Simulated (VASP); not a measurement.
Crystal: BaC2.

```xyz
3
Lattice="-2.2035 2.2035 3.6345 2.2035 -2.2035 3.6345 2.2035 2.2035 -3.6345" Properties=species:S:1:pos:R:3 pbc="T T T"
Ba    0.0000    0.0000    0.0000
C     0.0000    0.0000    3.0020
C     0.0000    0.0000    4.2670
```

The cell comes from a database or a generator and needn't be the stable form of this composition.

Program: VASP 6.6.1. Alike in all runs: cell as given; cutoff (eV) 520. Hardware: 1 thread of Intel(R) Xeon(R) 6975P-C (Granite Rapids) (shared host).

Question: Order these runs on this cell by their wall time, lowest first.
A. task band structure; level LDA; potentials or basis VASP PAW LDA potentials, release 64 (Ba_sv, C); spin SOC, no magnetisation; k mesh 7 × 7 × 7; smearing fermi-dirac 0.05 eV
B. task band structure; level LAK; potentials or basis VASP PAW PBE potentials, release 64 (Ba_sv, C); spin off; k mesh 9 × 9 × 9; smearing fermi-dirac 0.05 eV
C. task band structure; level PBE; potentials or basis VASP PAW PBE potentials, release 64 (Ba_sv, C); spin off; k mesh 9 × 9 × 9; smearing fermi-dirac 0.05 eV
D. task single point; level PBE; potentials or basis VASP PAW PBE potentials, release 64 (Ba_sv, C); spin off; k mesh 9 × 9 × 9; smearing gaussian 0.011 eV

Answer: D (30 s), C (95 s), A (190 s), B (400 s).
